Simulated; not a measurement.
## MgSe: band structure with PBE+D4

Crystal: MgSe.

```
Se Mg
1.0
     0.00000    2.96893    2.96893
     2.96893    0.00000    2.96893
     2.96893    2.96893    0.00000
Se Mg
1 1
Direct
  0.25000 0.25000 0.25000
  0.00000 0.00000 0.00000
```

The cell comes from a database or a generator and needn't be the stable form of this composition.

The cell isn't the ideal one: the cell as VASP's run set it.

```
Program             : unnamed code
Task                : band structure
Functional          : PBE
Dispersion          : D4
Potentials or basis : all-electron LAPW, scalar-relativistic
Cutoff              : 226 eV (chosen from the basis error)
Basis error allowed : 0.001 eV/atom
k mesh              : 8 × 8 × 8
Occupations         : fermi-dirac, width 0.1 eV
Spin                : no spin polarisation
```

```json
{
 "Pressure": "-0.2 GPa",
 "Band gap on the k mesh": "2.66 eV, direct",
 "Band gap along the path": "2.66 eV, direct"
}
```

Levels at the corners of the path, in eV from the valence-band top:
```tsv
point	band 14	band 15	band 16	band 17	band 18	band 19	band 20	band 21
Γ	-11.62	0.00	0.00	0.00	2.66	7.14	7.14	7.14
X	-10.87	-2.94	-1.11	-1.11	3.44	4.91	10.75	11.31
W	-10.86	-2.48	-1.88	-1.40	5.21	7.17	7.56	7.72
K	-10.88	-2.64	-1.93	-0.88	4.31	6.40	9.12	9.47
Γ	-11.62	0.00	0.00	0.00	2.66	7.14	7.14	7.14
L	-11.05	-3.21	-0.37	-0.37	4.25	6.95	6.95	8.20
U	-10.88	-2.64	-1.93	-0.88	4.31	6.40	9.12	9.47
W	-10.86	-2.48	-1.88	-1.40	5.21	7.17	7.56	7.72
```

It took 15 s on 1 thread of Intel(R) Xeon(R) Processor @ 2.70GHz, on a shared host, peak memory 0.28 GiB.
